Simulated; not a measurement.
## A run on Ga2AsP that went wrong

Someone meant to compute Ga2AsP with PBE, plane waves and PAW and wrote this input.

```yaml
crystal:
  lattice:
    - [1.965109438, 1.134556463, 6.4172648725]
    - [-1.965109438, 1.134556463, 6.4172648725]
    - [0.0, -2.2691129261, 6.4172648725]
  atoms:
    - { symbol: Ga, position: [0.9975557, 0.9975557, 0.9975557] }
    - { symbol: Ga, position: [0.50249104, 0.50249104, 0.50249104] }
    - { symbol: P, position: [0.62501978, 0.62501978, 0.62501978] }
    - { symbol: As, position: [0.12493347, 0.12493347, 0.12493347] }
basis:
  ecutwfc: 420
kpoints:
  mp_grid: { grid: [12, 12, 12] }
hamiltonian:
  xc: pbe
scf:
  occupations: { method: gaussian, width: 0.02 }
  max_iter: 12
  convergence: { dr2_threshold: "1e-19 eV" }
output:
  forces: true
  stress: true
  eigenvalues: true
```

Command:

```bash
dft run input.yaml --threads 1 --pin off --max-ram 2560MiB --backend cpu --events-out ev --progress --plain --runs-dir out
```

Output, shortened (HF is the Harris–Foulkes energy, dr2 the density residual in eV):

```text
basis.fft_grid_basis auto: the FFT boxes are laid along the combinations [[1, 0, -1], [0, 1, -1], [0, 0, 1]] of the cell's own vectors, 3.930, 3.930 and 6.807 Å long. The dense box has 27×27×48 points. Along the cell's own vectors, as sized, it would have 48×48×48, 3.16 times as many. Of the 6 symmetry operations that the crystal satisfies within crystal.symmetry.tolerance (time reversal apart …
Pseudopotential: Ga, paw, valence charge 13, recommended cutoff 420 eV (normal)
Pseudopotential: P, paw, valence charge 5, recommended cutoff 420 eV (normal)
Pseudopotential: As, paw, valence charge 15, recommended cutoff 420 eV (normal)
Crystal: 4 atoms, lattice volume = 85.845 Å³
Basis set: ecut = 420 eV, 1701 PW (Γ), FFT grids on a1−a3, a2−a3, a3, exchange–correlation on 54×54×96 points (8 copies of the dense FFT grid, shifted against one another)
Bands: 28, of which v1, the nominal top of the filled ones, is band 23 counted from 1 (22 counted from 0)
Symmetry: 6 space group operations
Space group: R3m (ITA 160), of the structure as read, at distance tolerance 4.4e-5 Å
k-points: 189 of 1728 (time reversal used)
Initial density: superposition of atomic densities, corrected by the library's trained network
SCF iter   1: HF=-13179.354973 eV  Δρ=1.73e-3  dr2=4.58e-3
SCF iter   2: HF=-13179.352270 eV  Δρ=1.08e-3  dr2=1.11e-3
SCF iter   3: HF=-13179.352111 eV  Δρ=4.51e-4  dr2=3.17e-4
automatic band count: iteration 3 solves 27 bands in place of 28: the levels show a gap, and the empty bands left out lie too high to hold charge; the band table lists the bands solved (type scf.n_extra_bands for more)
SCF iter   4: HF=-13179.352163 eV  Δρ=1.92e-4  dr2=4.16e-5
   ...
SCF iter  10: HF=-13179.352202 eV  Δρ=2.34e-7  dr2=6.12e-11
SCF iter  11: HF=-13179.352202 eV  Δρ=7.57e-8  dr2=7.67e-12
SCF iter  12: HF=-13179.352202 eV  Δρ=1.92e-8  dr2=8.71e-13
automatic band count: iteration 12 solves 28 bands in place of 27: the SCF can't look for a level among the bands left out, or has no iteration left to take one in, so it keeps every band
Error: did not converge after 12 iterations: dr2 = 8.71e-13 (threshold 1.00e-19), under the density mixer `msr1`, which `scf.mixing.algorithm: auto` chose by the deck's other keys (type `scf.mixing.algorithm: msr1` to keep it); raise `scf.max_iter`, which need not help a stalled SCF …
```

**Question.** What is wrong, and how is it cured?

**Answer.** The fault is an SCF threshold too tight for the iterations allowed. The residual can't fall so far within the iterations allowed. The cure is the default threshold.

Fix:

```diff
 scf:
-  max_iter: 12
-  convergence: { dr2_threshold: "1e-19 eV" }
```

Result of the mended run: a pressure of 2.66 GPa, a largest force of 0.038 eV/Å, a gap on the mesh of 1.00 eV.

The mended run took 69 s on 1 thread of Arm Neoverse V2, with other jobs on the host, peak memory 0.58 GiB.